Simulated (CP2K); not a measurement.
The system is NbW.

```xyz
2
Lattice="2.7902 0.0000 0.0000 -0.9151 2.6359 0.0000 0.0000 0.0000 4.5985" Properties=species:S:1:pos:R:3 pbc="T T T"
W     0.9376    1.3180    2.2992
Nb    0.0000    0.0000    0.0000
```

The cell comes from a database or a generator and needn't be the stable form of this composition.

Base run:

```yaml
Program: CP2K 2026.2
Functional: PBE
Dispersion: D3(BJ)
Potentials_or_basis: POTENTIAL_UZH W GTH-PBE-q14, Nb GTH-PBE-q13; TZVP-MOLOPT-PBE-GTH basis
Density_cutoff: 6123 eV
k_mesh: 10 × 10 × 6
Occupations: fermi-dirac, width 0.05 eV
Spin: no spin polarisation
```

Its results: band gap on the k mesh none (metal or under the smearing width); pressure -6.4 GPa.

Problem. After a change of settings the same cell gave: band gap on the k mesh none (metal or under the smearing width); pressure -4.1 GPa. Which change was it?
A. dispersion from D3(BJ) to D3
B. dispersion from D3(BJ) to D4
C. dispersion from D3(BJ) to D3(BJ)+ATM
D. dispersion from D3(BJ) to rVV10

Solution. B.

Caveats: the basis of atomic orbitals isn't converged, which shifts pressures, moduli and gaps; pairwise dispersion overbinds metals, which lowers pressure and volume.

Time and hardware: 6 timed runs behind this (inputs of 2 atoms) needed 1.9 to 2.1 min of wall time each (median 1.9 min), on one thread of Arm Neoverse V2. For example: PBE+D3(BJ) single point, 1.9 min; PBE+D4 single point, 1.9 min; PBE+D3 single point, 1.9 min; PBE single point, 2 min. This isn't a like-for-like benchmark. The hosts were shared, so the times are rough.
